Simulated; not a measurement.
Gradients in Sr3ScB3O9 at several cell volumes

Reference cell: a COD entry, ions relaxed with PBE at fixed cell.

Space group R-3:H (No. 148); a = 12.1350, c = 9.1840 Å, γ = 120.00°.

| site | Wyckoff | site symmetry | x | y | z |
| --- | --- | --- | --- | --- | --- |
| Sr | 18f | 1 | 0.7070 | 0.8038 | 0.6419 |
| Sc7 | 3b | -3. | 0.0000 | 0.0000 | 0.5000 |
| Sc8 | 3a | -3. | 0.0000 | 0.0000 | 0.0000 |
| B | 18f | 1 | 0.1936 | 0.1370 | 0.7667 |
| O15 | 18f | 1 | 0.4889 | 0.7009 | 0.5277 |
| O21 | 18f | 1 | 0.6718 | 0.5984 | 0.5189 |
| O27 | 18f | 1 | 0.0528 | 0.1652 | 0.3807 |

One atom of each set is listed; the run and its k-mesh use a cell of 32 atoms with edges of 7.65, 7.65, 7.65 Å.

Computed with an electronic-structure code: DFT, PBE, plane waves and PAW, scalar-relativistic, 420 eV cutoff, Γ-centred 3×3×3 k-points, Fermi–Dirac smearing 0.02 eV.

The cell is scaled uniformly, and the ions relax again at each size. Five of the sites with a gradient are followed.

**Question.** How do the gradients (10²¹ V/m²) respond?

**Answer.** 

| V/V₀ | Sr V_zz (η) | Sc7 V_zz (η) | Sc8 V_zz (η) | B V_zz (η) | O15 V_zz (η) |
| --- | --- | --- | --- | --- | --- |
| 0.97 | -4.38 (0.70) | 1.71 (0.00) | -1.11 (0.00) | 2.56 (0.18) | -5.75 (0.78) |
| 1.00 | -4.41 (0.51) | 1.33 (0.00) | -1.09 (0.00) | 2.56 (0.17) | -5.83 (0.76) |
| 1.02 | -4.38 (0.51) | 1.08 (0.00) | -1.03 (0.00) | 2.56 (0.17) | -5.87 (0.74) |
| 1.06 | -4.06 (0.93) | 0.69 (0.00) | -0.81 (0.00) | 2.57 (0.15) | -5.99 (0.72) |

Logarithmic slopes d ln|V_zz|/d ln V over the series, for the sites that change steadily: Sc7 -10.3, Sc8 -3.5, O15 0.4. Point charges on a uniformly scaled lattice would give −1; atoms that shift within the cell as it changes, and charge that moves in the bonds, make the difference.

Without spin–orbit coupling (the program notes it for Sr) the gradients can shift by some per cent, and by up to a factor of two, as the program warns.

Timing: 4 timed runs behind this (inputs of 32 atoms) needed 36 to 48 s of wall time each, on 4 threads of Arm Neoverse V1. Launch command: `dft run input.yaml --threads 4 --pin off --max-ram 8192MiB --backend cpu --events-out ev --progress --plain --runs-dir out`. The hosts were shared with other jobs. The program was a development build.
